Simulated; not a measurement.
## Stress against strain in TiS2

```xyz
3
Lattice="3.4120 0.0000 0.0000 -1.7060 2.9549 0.0000 0.0000 0.0000 5.6950" Properties=species:S:1:pos:R:3 pbc="T T T"
Ti    0.0000    0.0000    0.0000
S     0.0000    1.9699    1.4238
S     1.7060    0.9850    4.2713
```

Atoms are numbered in the order listed.

The geometry is COD entry 1537865, unchecked; take it as a test cell. It is an old determination, and later ones may differ.

These are results of DFT, LDA, all-electron LAPW, scalar-relativistic, not measurements.

Settings: a Γ-centred 12×12×7 k mesh, Fermi–Dirac smearing of 0.05 eV, basis error target 1 meV/atom, no spin polarisation.

The strain is applied along the Cartesian axes of the cell as listed (γ is the engineering shear, twice εxy = εyz = εzx). Fractional coordinates are held (clamped ions).

σ is the change of stress from the unstrained cell, whose pressure is -6.26 GPa (positive in compression); in σ tension is positive, so slopes are stress–strain coefficients at that pressure. In a metal the k mesh adds noise.

Only quantities that a quadratic follows smoothly over the whole series are listed; rougher ones are left out.

```csv
γ,σxy (GPa),σyz (GPa)
-0.0200,-0.79,-1.49
-0.0100,-0.40,-0.74
0.0000,0.00,0.00
0.0200,0.79,1.45
```

(1) Fit the series and read off the stiffness at zero strain.

(2) One run, at γ = 0.0100, is withheld. Predict its row.

## Answers

(1) Least-squares fits y = p0 + p1 x + p2 x² to the rows give σxy (GPa): p1 = 39.5, p2 = 4.5; σyz (GPa): p1 = 73.5, p2 = -50.

(2) The fits give 0.39, 0.73; the run gave 0.40, 0.73.

Time and hardware: 5 timed runs behind this (inputs of 3 atoms) needed 58 s to 1.8 min of wall time each (median 1.7 min), on one thread of Arm Neoverse V1 or Intel Xeon Platinum 8488C (Sapphire Rapids). Launch command: `dft run input.yaml --threads 1 --pin off --max-ram 4096MiB --backend cpu --events-out ev --progress --plain --runs-dir out`. The hosts were shared, and the program was a development build.
